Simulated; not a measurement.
Theory: DFT PBEsol, scalar-relativistic, plane waves, PAW.

Structure of NaVS2:

```
CELL_PARAMETERS angstrom
1.66311 0.96020 6.86334
-1.66311 0.96020 6.86334
0.00000 -1.92040 6.86334
ATOMIC_POSITIONS crystal
Na 0.83459 0.83459 0.83459
V 0.00185 0.00185 0.00185
S 0.60034 0.60034 0.60034
S 0.40322 0.40322 0.40322
```

Plane waves to 420 eV, a k mesh through Γ of 12×12×12 on the computed 4-atom cell and Gaussian smearing (0.10 eV); no spin polarisation.

Levels along Γ–T–H2 | H0–L–Γ–S0 | S2–F–Γ, in eV from the Fermi level, sorted by energy at each point. Points in fractions of the primitive reciprocal vectors: Γ (0.000 0.000 0.000), T (-0.500 -0.500 -0.500), H2 (-0.500 -0.180 -0.820), H0 (-0.180 0.180 -0.500), L (0.000 0.000 -0.500), S0 (0.000 0.340 -0.340), S2 (-0.340 0.000 -0.660), F (-0.500 0.000 -0.500).
| point | k (1/Å, with 2π) | band 15 | band 16 | band 17 | band 18 | band 19 | band 20 | band 21 |
| --- | --- | --- | --- | --- | --- | --- | --- | --- |
| Γ | 0.000 | -0.86 | -0.86 | -0.64 | -0.47 | -0.47 | 2.55 | 2.55 |
| - | 0.065 | -0.86 | -0.86 | -0.58 | -0.47 | -0.47 | 2.55 | 2.55 |
| - | 0.131 | -0.85 | -0.85 | -0.47 | -0.47 | -0.43 | 2.54 | 2.54 |
| - | 0.196 | -0.84 | -0.84 | -0.47 | -0.47 | -0.26 | 2.52 | 2.52 |
| - | 0.262 | -0.83 | -0.83 | -0.47 | -0.47 | -0.10 | 2.50 | 2.50 |
| - | 0.327 | -0.82 | -0.82 | -0.47 | -0.47 | 0.01 | 2.49 | 2.49 |
| - | 0.392 | -0.82 | -0.82 | -0.47 | -0.47 | 0.09 | 2.48 | 2.48 |
| T | 0.458 | -0.82 | -0.82 | -0.47 | -0.47 | 0.11 | 2.47 | 2.47 |
| - | 0.631 | -1.52 | -1.26 | -0.27 | -0.13 | 0.30 | 2.08 | 2.39 |
| - | 0.803 | -2.57 | -1.91 | -0.24 | 0.12 | 0.60 | 1.56 | 2.14 |
| - | 0.976 | -3.09 | -2.47 | -0.24 | 0.01 | 0.81 | 1.58 | 1.79 |
| - | 1.149 | -3.48 | -2.85 | -0.18 | -0.07 | 0.86 | 1.55 | 1.95 |
| - | 1.322 | -3.90 | -3.28 | -0.02 | 0.03 | 0.75 | 1.51 | 2.35 |
| - | 1.495 | -3.86 | -3.73 | 0.15 | 0.20 | 0.68 | 1.55 | 2.37 |
| H2 | 1.668 | -4.09 | -3.69 | 0.27 | 0.37 | 0.56 | 1.75 | 1.94 |
| H0 | 1.668 | -4.09 | -3.69 | 0.27 | 0.37 | 0.56 | 1.75 | 1.94 |
| - | 1.765 | -4.07 | -3.68 | 0.25 | 0.44 | 0.52 | 1.66 | 1.98 |
| - | 1.862 | -3.93 | -3.69 | 0.08 | 0.48 | 0.58 | 1.53 | 2.15 |
| - | 1.959 | -3.79 | -3.67 | -0.14 | 0.48 | 0.68 | 1.54 | 2.28 |
| - | 2.056 | -3.67 | -3.47 | -0.39 | 0.47 | 0.78 | 1.69 | 2.35 |
| - | 2.153 | -3.61 | -3.04 | -0.66 | 0.46 | 0.85 | 1.95 | 2.38 |
| - | 2.250 | -3.62 | -2.61 | -0.92 | 0.47 | 0.89 | 2.21 | 2.38 |
| L | 2.347 | -3.64 | -2.42 | -1.06 | 0.47 | 0.91 | 2.31 | 2.41 |
| - | 2.504 | -3.56 | -2.41 | -1.02 | 0.48 | 0.84 | 2.37 | 2.40 |
| - | 2.661 | -3.09 | -2.38 | -0.92 | 0.50 | 0.65 | 2.33 | 2.35 |
| - | 2.819 | -2.61 | -2.27 | -0.79 | 0.41 | 0.50 | 2.01 | 2.30 |
| - | 2.976 | -2.26 | -2.03 | -0.65 | 0.18 | 0.43 | 1.77 | 2.29 |
| - | 3.133 | -2.20 | -1.66 | -0.58 | -0.02 | 0.21 | 1.89 | 2.37 |
| - | 3.291 | -1.48 | -1.21 | -0.60 | -0.23 | -0.15 | 2.30 | 2.49 |
| Γ | 3.448 | -0.86 | -0.86 | -0.64 | -0.47 | -0.47 | 2.55 | 2.55 |
| - | 3.631 | -1.62 | -1.33 | -0.59 | -0.14 | -0.12 | 2.24 | 2.45 |
| - | 3.815 | -2.19 | -1.96 | -0.53 | 0.17 | 0.17 | 1.94 | 2.11 |
| - | 3.998 | -2.80 | -2.17 | -0.47 | 0.23 | 0.49 | 1.65 | 2.16 |
| - | 4.182 | -3.43 | -2.59 | -0.33 | 0.28 | 0.74 | 1.27 | 2.53 |
| - | 4.365 | -3.89 | -3.09 | -0.10 | 0.36 | 0.73 | 1.22 | 2.60 |
| - | 4.548 | -4.13 | -3.51 | 0.12 | 0.44 | 0.61 | 1.39 | 2.28 |
| S0 | 4.732 | -4.12 | -3.68 | 0.27 | 0.40 | 0.54 | 1.77 | 1.90 |
| S2 | 4.732 | -4.12 | -3.68 | 0.27 | 0.40 | 0.54 | 1.77 | 1.90 |
| - | 4.818 | -4.11 | -3.65 | 0.11 | 0.49 | 0.57 | 1.69 | 2.08 |
| - | 4.905 | -4.06 | -3.58 | -0.10 | 0.58 | 0.61 | 1.66 | 2.27 |
| - | 4.991 | -3.87 | -3.48 | -0.33 | 0.56 | 0.72 | 1.74 | 2.42 |
| - | 5.078 | -3.47 | -3.41 | -0.57 | 0.52 | 0.81 | 1.92 | 2.51 |
| - | 5.164 | -3.37 | -3.01 | -0.83 | 0.49 | 0.88 | 2.17 | 2.56 |
| - | 5.250 | -3.37 | -2.62 | -1.08 | 0.48 | 0.92 | 2.39 | 2.58 |
| F | 5.337 | -3.38 | -2.44 | -1.20 | 0.48 | 0.93 | 2.49 | 2.58 |
| - | 5.499 | -3.31 | -2.44 | -1.17 | 0.48 | 0.93 | 2.19 | 2.47 |
| - | 5.660 | -3.03 | -2.40 | -1.08 | 0.49 | 0.88 | 1.69 | 2.42 |
| - | 5.822 | -2.62 | -2.28 | -0.93 | 0.49 | 0.69 | 1.41 | 2.35 |
| - | 5.984 | -2.32 | -2.03 | -0.73 | 0.37 | 0.42 | 1.44 | 2.32 |
| - | 6.146 | -2.26 | -1.66 | -0.58 | 0.05 | 0.21 | 1.77 | 2.38 |
| - | 6.308 | -1.48 | -1.21 | -0.59 | -0.22 | -0.15 | 2.28 | 2.50 |
| Γ | 6.469 | -0.86 | -0.86 | -0.64 | -0.47 | -0.47 | 2.55 | 2.55 |

Cost: 1 run of about 2.9 core-minutes, on Arm Neoverse V1 (shared hosts).